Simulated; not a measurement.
InAs:

```
In As
1.0
     0.00000    3.01800    3.01800
     3.01800    0.00000    3.01800
     3.01800    3.01800    0.00000
In As
1 1
Direct
  0.01229 0.99540 0.99944
  0.76197 0.76015 0.73863
```

The cell isn't the ideal one: atoms moved at random, drawn with an rms of 0.05 Å.

| Property | Result |
| --- | --- |
| Program | unnamed code |
| Task | relaxation of the atoms |
| Functional | r2SCAN |
| Dispersion | rVV10 |
| Potentials or basis | built-in PAW |
| Cutoff | 500 eV (not typed: the program's choice for these potentials) |
| k mesh | 6 × 6 × 6 |
| Occupations | fermi-dirac, width 0.01 eV |
| Spin | no spin polarisation |

At the start: volume 27.49 Å³/atom.

**Question.** Where does the relaxation end?

**Answer.** Over 4 steps the energy falls by 6.2 meV/atom; space group F-43m (No. 216, to 0.05 Å).

The path:
```csv
step,energy change (eV),largest force (eV/Å)
1,0.0000,0.4347
2,-0.0089,0.2448
3,-0.0124,0.0013
4,-0.0124,0.0010
```

Final structure:
```
In As
1.0
     0.00000    3.01800    3.01800
     3.01800    0.00000    3.01800
     3.01800    3.01800    0.00000
In As
1 1
Cartesian
  -0.0096 0.0186 0.0450
  4.5174 4.5457 4.5719
```

Caveat: the PAW data sets come from PBE, with cores solved anew for the run's functional, which leaves a small shift of forces and pressure; the thresholds are loose for stress.

The run behind this (2 atoms in its input) needed 87 s of wall time on one thread of AMD EPYC 9B14 (Zen 4), with a peak memory of 0.74 GiB. Command: `dft run input.yaml --threads 1 --pin off --max-ram 2560MiB --backend cpu --events-out ev --progress --plain --runs-dir out`. The host was shared with other jobs. The program was a development build.
